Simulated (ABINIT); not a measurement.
Runs of ABINIT 10.8.3 (patched build) on SiC (Moissanite 3C). The structure is cubic, space group F-43m (No. 216). Conventional cell: a = 4.358 Å, b = 4.358 Å, c = 4.358 Å, α = 90.00°, β = 90.00°, γ = 90.00°. Si (site symmetry -43m) is surrounded by 4 C at 1.89 Å. Around C (site symmetry -43m) lie 4 Si at 1.89 Å. 

| task | level | potentials or basis | cutoff (eV) | fine-grid cutoff | gap on the mesh (eV) | pressure (GPa) | V0 of scaled cells (Å³/atom) | B0 (GPa) |
| --- | --- | --- | --- | --- | --- | --- | --- | --- |
| equation of state | PBEsol | JTH PAW PBE v2.0 | 544 | 1088.46 eV | - | - | 10.32 | 221 |
| band structure | HCTH407 | PseudoDojo NC SR PBE v0.4.1 standard | 1116 | - | (a) | -1.5 | - | - |
| band structure | LDA-Teter | JTH PAW LDA v2.0 | 544 | 1088.46 eV | 1.31 | -4.6 | - | - |
| band structure | r2SCAN | JTH PAW PBE v2.0 | 653 | 1251.72 eV | 1.69 | 1.5 | - | - |
| band structure | r2SCAN | PseudoDojo NC SR PBE v0.5 stringent | 1333 | - | 1.61 | 3.6 | - | - |
| equation of state | BP86+D3(BJ) | JTH PAW PBE v2.0 | 544 | 1088.46 eV | - | - | 10.11 | 230 |
| band structure | LDA-VWN | JTH PAW LDA v2.0 | 544 | 1088.46 eV | 1.32 | -4.8 | - | - |
| band structure | LDA-VWN | PseudoDojo NC SR LDA v0.4.1 standard | 1116 | - | 1.33 | (b) | - | - |

Alike in all rows: no spin polarisation; cell as given; k mesh 10 × 10 × 10; smearing fermi-dirac 0.05 eV.

**Question.** Estimate the missing entries.

**Answer.** (a) 1.75; (b) -5.1.

Caveats: the PAW data sets were made with another functional, which shifts forces and pressure a little (some runs); pressures at fixed basis lie under the slope of the energies (some runs); the potentials were made for another functional, which shifts forces and pressure (some runs); a meta-GGA on potentials with a model core is unreliable (some runs); a meta-GGA on norm-conserving files made for a GGA shifts volumes by about 1 % (some runs).

Runs at the PBE level aren't shown here.

Wall time of the runs with 2 atoms in the input: LDA-Teter band structure, 28 s; LDA-VWN band structure (2 runs), 20 to 57 s each; HCTH407 band structure, 53 s; BP86+D3(BJ) equation of state, 57 s; PBEsol equation of state, 66 s; r2SCAN band structure (2 runs), 2.8 to 12 min each. They ran on one thread of Arm Neoverse V1. Launch command: `abinit run.abi > log 2>&1`. The times give a sense of scale, and aren't a controlled comparison. The hosts were shared with other jobs.
